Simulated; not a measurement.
# What DFT gives for ZrCo3B2

```xyz
6
Lattice="2.4508 4.2450 0.0000 -2.4508 4.2450 0.0000 0.0000 0.0000 3.0672" Properties=species:S:1:pos:R:3 pbc="T T T"
Zr    0.0000    0.0000    0.0000
Co    0.0000    4.2450    1.5336
Co    1.2254    2.1225    1.5336
Co   -1.2254    2.1225    1.5336
B    -0.0002    2.8301    0.0000
B    -0.0002    5.6598    0.0000
```

Level: PBE, no spin polarisation; 420 eV; 6×6×8 Γ-centred mesh; methfessel-paxton occupations (width 0.0133 eV); the program, fixed geometry.

(1) How is the charge shared?

(2) Metal or insulator?

(3) Describe some of the short contacts.

(4) Is it stable against the elements?

(5) What does the stress say?

Origin: a database entry at a rescaled volume. Caveats: no spin polarisation, so a magnetic state may lie lower.

Results:

(1) Bader charges in e: Zr +1.61, Co -0.24, B -0.44. In the mean Zr gives up most and B takes most.

(2) It is a metal, with about 3 states/eV a cell as the mean within 0.25 eV of the Fermi level, mostly Co d (61 %), Zr d (22 %) and B p (12 %).

(3) Co–B at 2.09 Å: least valence density 0.55 e/Å³ and ELF 0.48 there. Co–Co at 2.45 Å: least valence density 0.38 e/Å³ and ELF 0.30 there. Zr–B at 2.83 Å: least valence density 0.20 e/Å³ and ELF 0.16 there. These are pseudo-fields; inside the PAW spheres they differ from the all-electron ones.

(4) -0.57 eV an atom against the elements' usual phases (free molecules for gases, crystals otherwise, with no correction for O₂ or N₂), so it is bound against them; other compounds may still compete. Relaxing would lower it.

(5) The pressure is -6.5 GPa (compression positive), so with the atoms held at these fractions the cell would first shrink. The principal stresses -8.5, -5.6, -5.6 GPa differ, so its shape would change too.

The run behind this (6 atoms in its input) needed 74 s on one thread (processor not recorded). The program was a development build.
